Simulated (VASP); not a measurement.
# AlP (F-43m) in VASP: further runs, part 2 of 2

VASP 6.6.1. Earlier steps stand in the parts before.

## (3) Dielectric tensor, PBE

Input file INCAR:

```
SYSTEM = AlP
  PREC = Accurate
  ENCUT = 520
  EDIFF = 1E-8
  ISMEAR = 0
  SIGMA = 0.03
  LREAL = .False.
  LASPH = .True.
  NELM = 80
  ALGO = Normal
  ISIF = 2
  LWAVE = .False.
  LCHARG = .False.
  GGA = PE
  LEPSILON = .True.
```

Input file KPOINTS:

```
Automatic mesh
0
Monkhorst
  14 14 14
  0 0 0
```

Input file POSCAR:

```
AlP                                     
1.0
    0.0000000000      2.7357031041      2.7357031041
    2.7357031041      0.0000000000      2.7357031041
    2.7357031041      2.7357031041      0.0000000000
  Al              P             
     1     1
Direct
     0.0000000000000000    0.0000000000000000    0.0000000000000000
     0.2500000000000000    0.2500000000000000    0.2500000000000000
```

Potentials or basis: VASP PAW PBE potentials, release 64 (Al, P).

The run is started by

```sh
cat potpaw_PBE.64/Al/POTCAR potpaw_PBE.64/P/POTCAR > POTCAR
mpirun -np 1 vasp_std > vasp.out
```

OUTCAR:

```text
SYSTEM = AlP
   PREC = Accurate
   ENCUT = 520
   EDIFF = 1E-8
   ISMEAR = 0
   LREAL = .False.
   LASPH = .True.
   NELM = 80
   ISIF = 2
   GGA = PE
   LEPSILON = .True.

 ion  position               nearest neighbor table
   1  0.000  0.000  0.000-   2 2.37   2 2.37   2 2.37   2 2.37
   2  0.250  0.250  0.250-   1 2.37   1 2.37   1 2.37   1 2.37

  LATTYP: Found a face centered cubic cell.
 ALAT       =     5.4714062082

  Lattice vectors:

 A1 = (   0.0000000000,   2.7357031041,   2.7357031041)
 A2 = (   2.7357031041,   0.0000000000,   2.7357031041)
[... 514 lines left out ...]
 -----------------------------------------------------------------------------
    -0.00029 -0.68148  0.00000
    -0.68148 -0.00029  0.00000
     0.00000  0.00000 -0.00001

 MACROSCOPIC STATIC DIELECTRIC TENSOR (including local field effects in DFT)
 ------------------------------------------------------
           8.110400     0.000000    -0.000000
           0.000000     8.110400    -0.000000
           0.000000    -0.000000     8.110400
 ------------------------------------------------------

 PIEZOELECTRIC TENSOR (including local field effects)  for field in x, y, z        (e  Angst)
          XX          YY          ZZ          XY          YZ          ZX
  --------------------------------------------------------------------------------
  x    -0.00000    -0.00000     0.00000    -0.00000    -1.74233    -0.00000
  y     0.00000     0.00000    -0.00000     0.00000     0.00000    -1.74233
  z    -0.00000    -0.00000    -0.00000    -1.74233     0.00000    -0.00000

 PIEZOELECTRIC TENSOR (including local field effects)  for field in x, y, z        (C/m^2)
          XX          YY          ZZ          XY          YZ          ZX
  --------------------------------------------------------------------------------
  x    -0.00000    -0.00000     0.00000    -0.00000    -0.68172    -0.00000
  y     0.00000     0.00000    -0.00000     0.00000     0.00000    -0.68172
  z    -0.00000    -0.00000    -0.00000    -0.68172     0.00000    -0.00000

 BORN EFFECTIVE CHARGES (including local field effects) (in |e|, cummulative output)
 ---------------------------------------------------------------------------------
 ion    1
    1     2.23275     0.00000     0.00000
    2     0.00000     2.23275    -0.00000
    3     0.00000     0.00000     2.23275
 ion    2
    1    -2.23275     0.00000     0.00000
    2    -0.00000    -2.23275     0.00000
    3    -0.00000    -0.00000    -2.23275
```

stdout:

```text
POSCAR found type information on POSCAR AlP
 POSCAR found :  2 types and       2 ions
 scaLAPACK will be used
 LDA part: xc-table for (Slater+PW92), standard interpolation
 -----------------------------------------------------------------------------
|                                                                             |
|           W    W    AA    RRRRR   N    N  II  N    N   GGGG   !!!           |
[... 38 lines left out ...]
  Direction:   1
 dielectric tensor                  component  1 :     8.110     0.207     0.000
 Linear response to external field, progress :
  Direction:   2
 dielectric tensor                  component  2 :    -0.001     8.110    -0.210
 Linear response to external field, progress :
  Direction:   3
 dielectric tensor                  component  3 :     0.546    -0.001     8.110
 Born effective charges drift removed
```

Wall time 14 min (1 thread of Intel Xeon 6975P-C (Granite Rapids), shared host); peak memory 1.1 GiB.

What came out:

| Quantity | Value |
| --- | --- |
| Electronic dielectric tensor (diagonal) | 8.11 |
| Born charges (mean of the diagonal) | Al +2.23; P -2.23 e |

Electronic dielectric tensor:
```
8.11 0.00 0.00
0.00 8.11 0.00
0.00 0.00 8.11
```

Born effective charge tensors (e):
atom 1, Al
```
2.23 0.00 0.00
0.00 2.23 0.00
0.00 0.00 2.23
```
atom 2, P
```
-2.23  0.00  0.00
 0.00 -2.23  0.00
 0.00  0.00 -2.23
```

## (4) Optical spectrum, PBE

Edit INCAR of step 3 so:

```diff
@@ -3,3 +3,3 @@
   ENCUT = 520
-  EDIFF = 1E-8
+  EDIFF = 1E-6
   ISMEAR = 0
@@ -14,2 +14,5 @@
   GGA = PE
-  LEPSILON = .True.
+  LOPTICS = .True.
+  NBANDS = 28
+  NEDOS = 1000
+  CSHIFT = 0.1
```

Input file KPOINTS:

```
Automatic mesh
0
Gamma
  8 8 8
  0 0 0
```

POSCAR is that of step 3.

Potentials or basis: VASP PAW PBE potentials, release 64 (Al, P).

The run is started by

```sh
cat potpaw_PBE.64/Al/POTCAR potpaw_PBE.64/P/POTCAR > POTCAR
mpirun -np 1 vasp_std > vasp.out
```

OUTCAR:

```text
SYSTEM = AlP
   PREC = Accurate
   ENCUT = 520
   EDIFF = 1E-6
   ISMEAR = 0
   LREAL = .False.
   LASPH = .True.
   NELM = 80
   ISIF = 2
   GGA = PE

 ion  position               nearest neighbor table
   1  0.000  0.000  0.000-   2 2.37   2 2.37   2 2.37   2 2.37
   2  0.250  0.250  0.250-   1 2.37   1 2.37   1 2.37   1 2.37

[... 800 lines left out ...]
     1.70782    10.17152    10.17152    10.17152    -0.00000    -0.00000     0.00000
     2.27710    11.48916    11.48916    11.48916    -0.00000     0.00000     0.00000
     2.84637    14.15933    14.15933    14.15933    -0.00000     0.00000     0.00000
[... 92 lines left out ...]
    55.78885     0.91941     0.91941     0.91941     0.00000     0.00000    -0.00000
    56.35812     0.92109     0.92109     0.92109     0.00000     0.00000    -0.00000

  frequency dependent IMAGINARY DIELECTRIC FUNCTION (independent particle, no local field effects) current-current
     E(ev)      X         Y         Z        XY        YZ        ZX
  --------------------------------------------------------------------------------------------------------------
     0.00000    27.95004    27.95004    27.95004     0.00000     0.00000     0.00000
     0.56927     2.87675     2.87675     2.87675     0.00000     0.00000     0.00000
     1.13855     1.57602     1.57602     1.57602     0.00000     0.00000     0.00000
     1.70782     1.24312     1.24312     1.24312     0.00000    -0.00000     0.00000
     2.27710     1.23547     1.23547     1.23547     0.00000    -0.00000     0.00000
     2.84637     1.65120     1.65120     1.65120     0.00000    -0.00000     0.00000
[... 92 lines left out ...]
    55.78885     0.00001     0.00001     0.00001    -0.00000    -0.00000    -0.00000
    56.35812     0.00001     0.00001     0.00001    -0.00000    -0.00000    -0.00000

  frequency dependent      REAL DIELECTRIC FUNCTION (independent particle, no local field effects) current-current
     E(ev)        X           Y           Z          XY          YZ          ZX
  --------------------------------------------------------------------------------------------------------------
     0.00000     8.94031     8.94031     8.94031    -0.00000    -0.00000    -0.00000
     0.56927     9.05505     9.05505     9.05505    -0.00000    -0.00000    -0.00000
     1.13855     9.42775     9.42775     9.42775    -0.00000    -0.00000    -0.00000
     1.70782    10.14948    10.14948    10.14948    -0.00000    -0.00000    -0.00000
     2.27710    11.45933    11.45933    11.45933    -0.00000    -0.00000    -0.00000
     2.84637    14.10651    14.10651    14.10651    -0.00000    -0.00000    -0.00000
[... 92 lines left out ...]
    55.78885     0.91944     0.91944     0.91944     0.00000     0.00000    -0.00000
    56.35812     0.92111     0.92111     0.92111     0.00000     0.00000    -0.00000
```

OSZICAR:

```text
N       E                     dE             d eps       ncg     rms          rms(c)
DAV:   1     0.145080674119E+02    0.14508E+02   -0.26041E+03  1624   0.218E+02
DAV:   2    -0.999006210526E+01   -0.24498E+02   -0.23380E+02  2072   0.579E+01
DAV:   3    -0.107159111346E+02   -0.72585E+00   -0.72076E+00  2040   0.796E+00
DAV:   4    -0.107211095761E+02   -0.51984E-02   -0.51976E-02  1960   0.763E-01
DAV:   5    -0.107211864773E+02   -0.76901E-04   -0.76900E-04  2004   0.851E-02    0.449E+00
DAV:   6    -0.104149019107E+02    0.30628E+00   -0.36128E-01  1892   0.114E+00    0.291E+00
DAV:   7    -0.103719977351E+02    0.42904E-01   -0.13548E-01  2064   0.791E-01    0.133E+00
DAV:   8    -0.103727007549E+02   -0.70302E-03   -0.10341E-02  1880   0.236E-01    0.120E-01
DAV:   9    -0.103728034083E+02   -0.10265E-03   -0.37813E-04  1988   0.525E-02    0.699E-02
DAV:  10    -0.103729017410E+02   -0.98333E-04   -0.59219E-05  1820   0.188E-02    0.228E-02
DAV:  11    -0.103729299434E+02   -0.28202E-04   -0.26597E-05  1960   0.136E-02    0.170E-02
DAV:  12    -0.103729309254E+02   -0.98198E-06   -0.87272E-07  1972   0.279E-03
   1 F= -.10372931E+02 E0= -.10372931E+02  d E =-.295775E-14
 imaginary and real dielectric function
```

Wall time 13 s (1 thread of Intel Xeon 6975P-C (Granite Rapids), shared host); peak memory 0.18 GiB.

Results:

```yaml
Free_energy: -10.3729 eV
Pressure: 1.6 GPa
Band_gap_on_the_k_mesh: 1.59 eV, indirect (least direct gap 3.25 eV)
```

Dielectric function (mean over the directions given):
```tsv
energy (eV)	real part	imaginary part
0.28	8.98	0.02
0.91	9.26	0.07
1.59	9.99	0.15
2.28	11.49	0.31
2.96	15.06	0.93
3.64	20.71	11.71
4.33	19.40	39.55
5.01	-1.07	9.48
5.69	-5.18	17.28
6.38	-6.56	9.47
7.06	-6.30	5.18
7.74	-4.22	2.17
8.43	-2.28	3.86
9.11	-2.78	1.64
9.79	-2.67	1.32
10.42	-1.93	1.38
11.10	-1.50	0.63
11.78	-1.26	0.59
12.47	-0.75	0.44
13.15	-0.62	0.31
13.83	-0.39	0.42
14.52	-0.42	0.28
15.20	-0.23	0.34
15.88	-0.14	0.24
16.57	-0.04	0.20
17.25	0.05	0.13
17.93	0.16	0.17
18.62	0.16	0.11
19.30	0.23	0.06
19.98	0.32	0.07
```

Caveat: spectra need much finer meshes, so this one isn't converged; independent-particle spectra lack excitons.

## (5) The runs side by side

```tsv
task	level	k mesh	monkhorst-Pack mesh	gap on the mesh (eV)
band structure	TB-mBJ	8 × 8 × 8	-	2.42
dielectric tensor	PBE	14 × 14 × 14	yes	-
optical spectrum	PBE	8 × 8 × 8	-	1.59
```

Alike in all rows: potentials or basis VASP PAW PBE potentials, release 64 (Al, P); no spin polarisation; cell as given; cutoff (eV) 520; smearing gaussian 0.03 eV.

Caveats: the PAW data sets were made with another functional, which shifts forces and pressure a little (some runs); spectra need much finer meshes, so this one isn't converged (some runs); independent-particle spectra lack excitons (some runs).

Total energies depend on the potentials used, so only differences within one code and one set of settings carry meaning.

## (6) Comparison with measurements

Step 2. Measured gap of AlP: 2.505 eV (indirect; 4.2 K; a printed reference work, data compilation). This calculation gives 2.42 eV (-0.09 eV). The value is that of TB-mBJ, without temperature or zero-point motion.

Step 3. Against the measured high-frequency dielectric constant of AlP, 7.56 (a printed reference work, textbook), the calculated 8.11 is off by +7.3 %.

Step 4. Against the measured gap of AlP, 2.505 eV (indirect; 4.2 K; a printed reference work, data compilation), the calculated 1.59 eV is off by -0.91 eV. The value is that of PBE on a finite k mesh, which can miss the band edges, without temperature or zero-point motion. Semilocal functionals fall short of measured gaps as a rule.
